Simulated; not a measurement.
Crystal: NaTiO2.

```
Ti Na O
1.0
     1.50659    0.86983    5.39905
    -1.50659    0.86983    5.39905
     0.00000   -1.73966    5.39905
Ti Na O
1 1 2
Direct
  0.50000 0.50000 0.50000
  0.00000 0.00000 0.00000
  0.23620 0.23620 0.23620
  0.76380 0.76380 0.76380
```

The cell comes from a database or a generator and needn't be the stable form of this composition.

Base run:

* Program: an electronic-structure code
* Functional: PBEsol
* Potentials or basis: all-electron LAPW, scalar-relativistic
* Cutoff: 367 eV
* Density cutoff: 1468 eV
* Basis error allowed: 0.001 eV/atom
* k mesh: 10 × 10 × 10
* Occupations: fermi-dirac, width 0.05 eV
* Spin: no spin polarisation

Its results: band gap on the k mesh none (metal or under the smearing width); pressure -3.9 GPa; largest force 0.033 eV/Å.

Problem. After a change of settings the same cell gave: band gap on the k mesh none (metal or under the smearing width); pressure -1.1 GPa; largest force 0.057 eV/Å. Which change was it?
A. basis error allowed from 0.001 eV/atom to 0.002 eV/atom
B. basis error allowed from 0.001 eV/atom to 0.002 eV/atom; hubbard terms from none to Ti d U = 4 eV
C. potentials or basis from all-electron LAPW, scalar-relativistic to all-electron PAW datasets made for the crystal
D. basis error allowed from 0.001 eV/atom to 0.002 eV/atom; hubbard terms from none to Ti d U = 8 eV

Solution. B.

Caveats: an odd number of electrons without spin polarisation forces a metal; a magnetic or distorted state may lie lower; semilocal functionals often make such compounds metallic where correlation or magnetic order opens a gap, which also shifts bond lengths (some runs); U is the effective U less J, on atomic orbitals that reach past the spheres (some runs); U without spin polarisation on a metal has little footing (some runs).

Not every run made on this cell is shown here.

Time and hardware: 8 timed runs behind this (inputs of 4 atoms) took 14 to 41 s of wall time each (median 32 s), on 2 threads of Arm Neoverse V1 or Arm Neoverse V2. Among them: PBEsol single point, 41 s. Launch command: `dft run input.yaml --threads 2 --pin off --max-ram 8192MiB --backend cpu --events-out ev --progress --plain --runs-dir out`. The hosts were shared with other jobs. The program was a development build.
